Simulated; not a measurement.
A 5-atom cell of CsGeBr3 (Pm-3m) from a materials database, relaxed with r2SCAN in a PAW code: space group Pm-3m (No. 221), cubic; a = 5.557 Å in the conventional setting, 34.32 Å³ an atom. Around Cs lie 12 Br at 3.93 Å; around Ge lie 6 Br at 2.78 Å; around Br lie 2 Ge at 2.78 Å and 4 Cs at 3.93 Å. The primitive cell holds 5 atoms in 171.59 Å³. Spin-unpolarised throughout; all numbers are computed.

Computed values: PBE gives a gap of 0.63 eV and PBE0 (25 % exact exchange) 1.71 eV; one over PBE's mean ε∞ is 0.134. HSE06 (4×4×4) gives a least gap of 1.10 eV, direct. r2SCAN's ε∞ is 6.94.

What is the density?
The cell holds 1 Cs, 1 Ge, 3 Br: M = 1×132.905 + 1×72.630 + 3×79.904 = 445.25 u in V = 171.59 Å³. ρ = 1.66054 × M/V = 1.66054 × 445.25/171.59 = 4.309 g/cm³, for the static r2SCAN lattice.

Taking the gap as linear in the share of unscreened exchange, estimate the gap of the hybrid whose share is 1/ε∞.
The slope is (1.71 − 0.63)/0.25 = 4.32 eV per unit share, so E_g ≈ 0.63 + 4.32 × 0.134 = 1.21 eV. The run with that share gives 1.19 eV (4×4×4 mesh), -0.02 eV from the straight line.

At what wavelength does absorption set in by HSE06, excitons left aside?
λ = 1239.84 eV nm/E: 1127 nm for the least gap. That lies in the infrared.

What refractive index and reflectivity at normal incidence follow, below the gap and above the phonons?
n = √6.94 = 2.634; R = ((n − 1)/(n + 1))² = (1.634/3.634)² = 20.2 % a face.

The runs are scalar-relativistic, without spin-orbit coupling.

The meshes of the hybrids are coarse, so their gaps aren't converged to the digits shown.

Cost: 9 timed runs behind this (inputs of 5 atoms) took 2.4 to 79 s of wall time each (median 27 s), on 4 threads of Arm Neoverse V1. Among them: PBE band structure, 4.1 s; PBE relaxation, 4.2 s; r2SCAN relaxation, 9.4 s; HSE06 single point, 63 s; PBE0 single point, 64 s. Launch command: `dft run input.yaml --threads 4 --pin off --max-ram 5529MiB --backend cpu --events-out ev --progress --plain --runs-dir out`. Each time covers all that its run computed. The hosts were shared, and the program was a development build.
